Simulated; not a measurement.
**ZnS at several levels of theory**

One geometry, relaxed with PBE, and single points on it; plane waves with PAW potentials, scalar-relativistic unless the row names spin-orbit coupling. No spin polarisation. Meshes are on the primitive cell of 4 atoms. Gaps are the least over mesh and band path; pressure is positive in compression. Smearing is Gaussian, 0.02 eV.

```xyz
4
Lattice="3.8455 0.0000 0.0000 -1.9228 3.3303 0.0000 0.0000 0.0000 6.3053" Properties=species:S:1:pos:R:3 pbc="T T T"
Zn    0.0000    2.2202    0.0329
Zn    1.9228    1.1101    3.1856
S     0.0000    2.2202    2.3946
S     1.9228    1.1101    5.5473
```

```
level cutoff (eV) k mesh gap (eV) pressure (GPa) rough cost with bands (core-min)
  PBE          420   9×9×6      2.08             0.0                               1.2
```

**Question.** What do r2SCAN, PBEsol give on the same cell?

**Answer.**
| level | cutoff (eV) | k mesh | gap (eV) | pressure (GPa) | rough cost with bands (core-min) |
| --- | --- | --- | --- | --- | --- |
| r2SCAN | 500 | 9×9×6 | 2.64 | -2.2 | 1.8 |
| PBEsol | 420 | 9×9×6 | 1.94 | -3.4 | 1.2 |

Hardware for the timed runs behind this: one thread of Arm Neoverse V2. The hosts were shared, and the program was a development build.
